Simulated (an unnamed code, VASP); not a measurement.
TlCl: VASP beside the unnamed code

```
Tl Cl
1.0
     0.00000    3.21955    3.21955
     3.21955    0.00000    3.21955
     3.21955    3.21955    0.00000
Tl Cl
1 1
Direct
  0.00000 0.00000 0.00000
  0.50000 0.50000 0.50000
```

The cell comes from a database or a generator and needn't be the stable form of this composition.

Alike in both runs: task band structure; functional PBE; k mesh 7 × 7 × 7; occupations fermi-dirac, width 0.05 eV; no spin polarisation.

|  | VASP | unnamed code |
| --- | --- | --- |
| version | VASP 6.6.1 | unnamed code |
| potentials or method | VASP PAW PBE potentials, release 64 (Tl_d, Cl) | unnamed-code PAW |
| plane-wave cutoff (eV) | 900 | 420 |
| valence electrons in the cell | 20 | 20 |

```tsv
	VASP	unnamed code	unnamed code less VASP
gap on the k mesh at the Fermi level (eV)	2.72	2.72	-0.007
least direct gap on the mesh (eV)	2.72	2.72	-0.007
gap along the band path (eV)	2.43	2.42	-0.008
pressure (GPa)	0.9	0.9	+0.01
```

Caveats: spin-orbit coupling is left out, which as a rule narrows the gap of such compounds by several tenths of an eV; the mesh misses the band edges, which the band path finds closer together (VASP); the k mesh misses the band edges, so the gap on the mesh is wider than the one along the path (unnamed code).

How long it took:

|  | VASP | unnamed code |
| --- | --- | --- |
| wall time | not given | 2.8 s |
| run on | 1 core | 2 threads |
| processor | Intel Xeon 6975P-C (Granite Rapids) | Arm Neoverse V2 |
| launch command | `mpirun -np 1 vasp_std > vasp.out` | `dft run input.yaml --threads 2 --pin off --max-ram 5632MiB --backend cpu --events-out ev --progress --plain --runs-dir out` |

Each time is that of a single run on a shared host, so it is rough. A run may also have computed things that aren't shown. The unnamed code was a development build.
